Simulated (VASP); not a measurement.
# BeSe: G0W0 on PBE

BeSe, F-43m (no. 216), 2 atoms in the cell. PBE, GW; PAW potentials Se_GW, Be_GW (PBE set).

GW scheme: G0W0; Iterations: 1; Orbital cutoff (eV): 300; Response cutoff (eV): 200; Frequency points: 48; Procedure: three steps, all bands.

## Input

INCAR.step1:
```
SYSTEM = BeSe
PREC = Accurate
ENCUT = 300
ISMEAR = 0
SIGMA = 0.05
LASPH = .TRUE.
LREAL = .FALSE.
GGA = PE
ALGO = Normal
EDIFF = 1E-8
NELM = 150
LWAVE = .TRUE.
LCHARG = .FALSE.
```

INCAR.step2, as INCAR.step1 but for:
```
- ALGO = Normal
- NELM = 150
+ ALGO = Exact
+ NELM = 1
+ ISTART = 1
+ NBANDS = 384
+ LOPTICS = .TRUE.
```

INCAR.step3:
```
SYSTEM = BeSe
PREC = Accurate
ENCUT = 300
ISMEAR = 0
SIGMA = 0.05
LASPH = .TRUE.
LREAL = .FALSE.
GGA = PE
ALGO = EVGW0
NBANDS = 384
NBANDSGW = 8
ENCUTGW = 200
NOMEGA = 48
PRECFOCK = Fast
ISTART = 1
LWAVE = .FALSE.
LCHARG = .FALSE.
NELMGW = 1
```

KPOINTS:
```
k-points
0
Gamma
  2 2 2
```

POSCAR:
```
BeSe
1.0
    0.0000000000      2.5350000000      2.5350000000
    2.5350000000      0.0000000000      2.5350000000
    2.5350000000      2.5350000000      0.0000000000
Se Be
1 1
Direct
    0.7500000000      0.7500000000      0.7500000000
    0.0000000000      0.0000000000      0.0000000000
```

Commands (each step's output is kept before the next begins):
```
cat potpaw_PBE.64/Se_GW/POTCAR potpaw_PBE.64/Be_GW/POTCAR > POTCAR
cp INCAR.step1 INCAR
mpirun -np 4 vasp_std > vasp.out
cp INCAR.step2 INCAR
mpirun -np 4 vasp_std > vasp.out
cp INCAR.step3 INCAR
mpirun -np 4 vasp_std > vasp.out
```

## Result

- Quasiparticle gap on the mesh (eV): 3.37
- Gap of the starting point on the mesh (eV): 2.37
- Quasiparticle gap at the zone centre (eV): 5.96
- Starting gap at the zone centre (eV): 4.65
- Correction of the gap between the band edges on the mesh (eV): 1.00
- Shift of the valence top (eV): -1.10
- Shift of the conduction bottom (eV): -0.10
- Z of the valence top at the zone centre: 0.79
- Static dielectric constant, RPA: 13.4

Levels near the gap:

| k point | band | start (eV) | quasiparticle (eV) |
|---|---|---|---|
| 0 0 0 | 1 | -10.34 | -11.53 |
| 0 0 0 | 2 | 3.74 | 2.64 |
| 0 0 0 | 3 | 3.74 | 2.64 |
| 0 0 0 | 4 | 3.74 | 2.64 |
| 0 0 0 | 5 | 8.39 | 8.61 |
| 0 0 0 | 6 | 8.55 | 8.79 |
| 0 0 0 | 7 | 8.55 | 8.79 |
| 0 0 0 | 8 | 8.55 | 8.79 |
| 0.5 0.5 0 | 1 | -8.32 | -9.50 |
| 0.5 0.5 0 | 2 | -1.68 | -3.02 |
| 0.5 0.5 0 | 3 | 0.85 | -0.30 |
| 0.5 0.5 0 | 4 | 0.85 | -0.30 |
| 0.5 0.5 0 | 5 | 6.11 | 6.01 |
| 0.5 0.5 0 | 6 | 7.75 | 7.72 |
| 0.5 0.5 0 | 7 | 15.69 | 16.16 |
| 0.5 0.5 0 | 8 | 15.69 | 16.16 |

Limits: the mesh is coarse: neither the gap nor the screening is converged.

VASP 6.6.1 took 12 s on 4 cores (Intel Xeon Platinum 8259CL @ 2.50GHz (Skylake/Cascade Lake)), a shared host.
